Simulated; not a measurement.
What DFT gives for ScCuO2

```
CELL_PARAMETERS angstrom
3.19903 0.00000 0.00000
-1.59951 2.77044 0.00000
0.00000 0.00000 11.29354
ATOMIC_POSITIONS crystal
Cu 0.33330 0.66670 0.25000
Cu 0.66660 0.33330 0.75000
Sc 0.00000 0.00000 0.00000
Sc 0.00000 0.00000 0.50000
O 0.33330 0.66670 0.08984
O 0.66660 0.33330 0.58984
O 0.33330 0.66670 0.41016
O 0.66670 0.33340 0.91016
```

The numbers come from plane-wave PAW DFT: PBE, no spin polarisation, 420 eV, 9×9×3 Γ-centred k points, fermi-dirac occupations (width 0.1 eV). Nothing was relaxed.

**Charges.** Bader charges in e: Sc +2.02, Cu +0.55, O -1.29. In the mean Sc gives up most and O takes most.
**Forces.** The largest is on O8 (and as large on other atoms): 0.18 eV/Å, components (0.00, 0.00, 0.18). It makes 180° with the line to a nearest neighbour, Cu2 at 1.81 Å, pointing away from it.
**Electronic structure.** The gap is 2.34 eV, direct at the points sampled.
**Stress.** The pressure is 6.0 GPa (compression positive), so with the atoms held at these fractions the cell would first expand. The principal stresses 5.0, 5.0, 8.1 GPa differ, so its shape would change too.
**Contacts.** Cu–O at 1.81 Å: least valence density 0.90 e/Å³ and ELF 0.25 there. Sc–O at 2.11 Å: least valence density 0.50 e/Å³ and ELF 0.16 there. These are pseudo-fields; inside the PAW spheres they differ from the all-electron ones.

Origin: a database entry at a rescaled volume.

Time and hardware: the run behind this (8 atoms in its input) took 1.9 min (wall time) on one thread (processor not recorded). The program was a development build.
